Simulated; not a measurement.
Does relaxation matter for the field gradients of Cu2O with Sr replacing Cu?

Start: a supercell of Cu2O (cuprite type, Pn-3m) built from an entry of the Crystallography Open Database (COD) (the entry's cell lengths or inner coordinates differ somewhat from later room-temperature determinations), with all atoms left at the host's positions.

Space group R-3m:H (No. 166); a = 12.0491, c = 7.3785 Å, γ = 120.00°.

| site | Wyckoff | site symmetry | x | y | z |
| --- | --- | --- | --- | --- | --- |
| Sr | 3a | -3m | 0.0000 | 0.0000 | 0.0000 |
| Cu2 | 9e | .2/m | 0.6667 | 0.8333 | 0.3333 |
| Cu5 | 18h | .m | 0.9167 | 0.0833 | 0.3333 |
| Cu6 | 18f | .2 | 0.2500 | 0.2500 | 0.0000 |
| O17 | 6c | 3m | 0.0000 | 0.0000 | 0.7500 |
| O18 | 18h | .m | 0.6667 | 0.8333 | 0.0833 |

One atom of each set is listed; the run and its k-mesh use a cell of 24 atoms with edges of 7.38, 7.38, 7.38 Å.

Method: Kohn–Sham DFT, PBE, plane waves and PAW, scalar-relativistic, 420 eV cutoff, Γ-centred 3×3×3 k-points, Fermi–Dirac smearing 0.01 eV, cell charge +1.

The largest force at the start is 11 eV/Å. Relaxing the ions at fixed cell moves them by 0.406 Å at most (atom 21, O) and 0.182 Å rms.

```csv
site,moved (Å),first shell before,first shell after,V_zz before (10²¹ V/m²),η before
Sr,0.000,"2 O at 1.84 Å, angle 180°","2 O at 2.25 Å, angle 180°",-55.1,0.00
Cu2,0.000,"2 O at 1.84 Å, angle 180°","2 O at 1.84 Å, angle 180°",-5.14,0.08
Cu5,0.209,"2 O at 1.84 Å, angle 180°","2 O at 1.82–1.83 Å, angle 180°",-5.37,0.01
Cu6,0.165,"2 O at 1.84 Å, angle 180°","2 O at 1.82 Å, angle 165°",-4.81,0.62
O17,0.406,"1 Sr at 1.84 Å, 3 Cu at 1.84 Å","3 Cu at 1.82 Å, 1 Sr at 2.25 Å",-6.79,0.00
O18,0.080,4 Cu at 1.84 Å,4 Cu at 1.82–1.84 Å,0.58,0.37
```

(1) How do the gradients change?

Results:

(1) 

```tsv
site	V_zz after	η after	change of V_zz
Sr	-27.4	0.00	+27.67
Cu2	-5.24	0.35	-0.10
Cu5	-5.77	0.17	-0.40
Cu6	-5.44	0.22	-0.63
O17	-9.50	0.00	-2.71
O18	1.21	0.44	–
```

The largest change of V_zz along a kept axis is on Sr, from -55.1 to -27.4. In per cent, |V_zz| changes by -50 on Sr, +2 to +13 on Cu, +40 on O (all sites that start above 0.5, bar those whose gradient vanishes or changes sign or whose main axis turns by over 40°). Where |V_zz| stays above 0.1 and the axes keep their order, η moves most on Cu6, from 0.62 to 0.22. On O18 the largest principal value lies along another axis in the second run, so the two V_zz can't be compared directly.

The defect repeats with the cell of 24 atoms, so it feels its images: sites between two images don't show the values beside a lone defect, and zeros or small values of η there can come from the images' arrangement. Cu carries a gradient in the pure host already, so the values there aren't the defect's effect alone. A uniform background compensates the cell's charge. Semilocal functionals underestimate gradients at Cu(I) with two or three neighbours, in Cu₂O by a fifth to nearly a half. Without spin–orbit coupling (the program notes it for Sr) the gradients can shift by some per cent, and by up to a factor of two, as the program warns.
Before: With a gap of 0.7 eV on this mesh, small gradients can still move by 0.1 × 10²¹ V/m² or more as the k-mesh gets denser. The cell keeps the host's lattice, where the PBE pressure is 14 GPa (in a charged cell this depends on the convention for the mean potential). The neighbours have not yet relaxed around the defect (largest force 11 eV/Å), so the values at and beside it are those of a strained start, not of the defect in a real crystal.
After: The relaxation keeps the site symmetry -3m of the start, so the impurity can't leave its site, and an angle of 180° at it is imposed, not found; a start off the site could end lower. The cell keeps the host's lattice, where the PBE pressure is 10 GPa (in a charged cell this depends on the convention for the mean potential).

Run times: of two timed runs behind this (inputs of 24 atoms), the shorter needed 47 s of wall time and the longer 3.9 min, on one thread of Arm Neoverse V2. Launch command: `dft run input.yaml --threads 1 --pin off --max-ram 3072MiB --backend cpu --events-out ev --progress --plain --runs-dir out`. The machines were shared, and the program was a development build.
